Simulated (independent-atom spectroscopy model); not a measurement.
# Na₂CdGe₂S₆: calculated X-ray and electron spectroscopy data

Density 2.963 g/cm³ (from a DFT-relaxed cell); formula mass 496 g/mol; mass fractions Na 9.3 %, Cd 22.7 %, Ge 29.3 %, S 38.8 %.

**Core-loss edges.** Simulated for a thin specimen: atoms × partial cross section (first Born approximation, Dirac-Hartree-Slater continuum), single scattering, no white lines or giant resonances. Listed are K, p, d and f edges from 35 to 3200 eV; where a pair is split by more than 0.35 of the window only the lower edge is given, and overlap of windows is ignored.

Conditions: 200 keV beam, collection semi-angle 10 mrad, window 50 eV.

| edge (eV) | assignment | relative intensity | cross section (b) |
| --- | --- | --- | --- |
| 64 | Cd N2,3 | 16.2 | 27200 |
| 121 | Ge M2,3 | 6.8 | 5670 |
| 162 | S L2,3 | 100.0 | 27900 |
| 405 | Cd M4,5 | 2.0 | 3300 |
| 618 | Cd M3 | 0.26 | 431 |
| 1071 | Na K | 0.16 | 132 |
| 1217 | Ge L3 | 0.23 | 191 |
| 2472 | S K | 0.039 | 11.0 |

**X-ray optical constants.** Calculated from Henke scattering factors for independent atoms, n = 1 − δ + iβ; rough below about 100 eV and near edges. The attenuation length counts photoabsorption alone, and no critical angle is given where β exceeds 0.3 δ.

```tsv
hν (eV)	δ	β	attenuation length (μm)	critical angle (°)
91.84	1.755e-02	1.591e-02	0.0675	–
93.4	1.724e-02	1.541e-02	0.0686	–
183.3	5.372e-03	7.762e-03	0.0693	–
226	5.088e-03	4.944e-03	0.0883	–
277	4.233e-03	3.227e-03	0.110	–
373	2.749e-03	1.393e-03	0.190	–
392.4	2.507e-03	1.208e-03	0.208	–
676.8	9.994e-04	3.299e-04	0.442	–
4510.8	2.787e-05	3.338e-06	6.55	0.428
```

The total electron density is 0.827 per Å³.

**X-ray fluorescence.** Simulated primary fluorescence of a thick homogeneous sample (Sherman equation, xraylib cascade cross sections); no secondary enhancement or detector response. Only a fixed set of main lines is modelled (Kα, Kβ; from Sc Lℓ, Lη, Lα, Lβ1-4,6,15, Lγ1-3; from Gd Mα and Mβ, which are rough), and Siegbahn partners within 80 eV are merged at their weighted mean. Lines under 1 keV or 0.3 % are left out.

Conditions: 20.216 keV photons, incidence 60°, take-off 40° from the surface.

```tsv
energy (keV)	assignment	relative intensity	depth (μm)
9.876	Ge Kα1,2	100.0	28
10.980	Ge Kβ1,3	18.1	36
11.101	Ge Kβ2	0.40	37
```

The depth is the 1/e sampling depth of each line in this geometry.

**Photoelectron survey.** Peak areas are calculated for a homogeneous solid (computed cross sections, dipole angular factors, TPP-2M paths, tabulated binding energies of the elements, no chemical shifts). The TPP-2M gap parameter is set to 0, which shortens the paths if the solid is an insulator. At this photon energy non-dipole terms are ignored and TPP-2M is extrapolated. Listed are full shells bound by more than 14 eV, with kinetic energy above 150 eV and area above 1 % of the strongest (a doublet is listed only if both partners pass the cuts on binding and kinetic energy, and then whole if its stronger partner passes 1 %); Auger lines and the 2s levels of N, O and F are left out, and shallow levels are bands in real solids.

Conditions: photon energy 9251.7 eV, 54.7° between source and analyser.

| binding energy (eV) | assignment | relative intensity |
| --- | --- | --- |
| 63.9 | Cd 4p | 3.0 |
| 109.8 | Cd 4s | 1.9 |
| 120.8 | Ge 3p3/2 | 2.8 |
| 124.9 | Ge 3p1/2 | 1.5 |
| 162.5 | S 2p3/2 | 1.1 |
| 163.6 | S 2p1/2 | 0.60 |
| 180.1 | Ge 3s | 5.1 |
| 230.9 | S 2s | 8.6 |
| 405.2 | Cd 3d5/2 | 2.2 |
| 411.9 | Cd 3d3/2 | 1.6 |
| 618.4 | Cd 3p3/2 | 10.6 |
| 652.6 | Cd 3p1/2 | 6.1 |
| 772.0 | Cd 3s | 9.2 |
| 1070.8 | Na 1s | 8.8 |
| 1217.0 | Ge 2p3/2 | 18.3 |
| 1248.1 | Ge 2p1/2 | 10.1 |
| 1414.6 | Ge 2s | 29.7 |
| 2472.0 | S 1s | 100.0 |
| 3538.0 | Cd 2p3/2 | 47.5 |
| 3727.0 | Cd 2p1/2 | 26.9 |
| 4018.0 | Cd 2s | 31.2 |
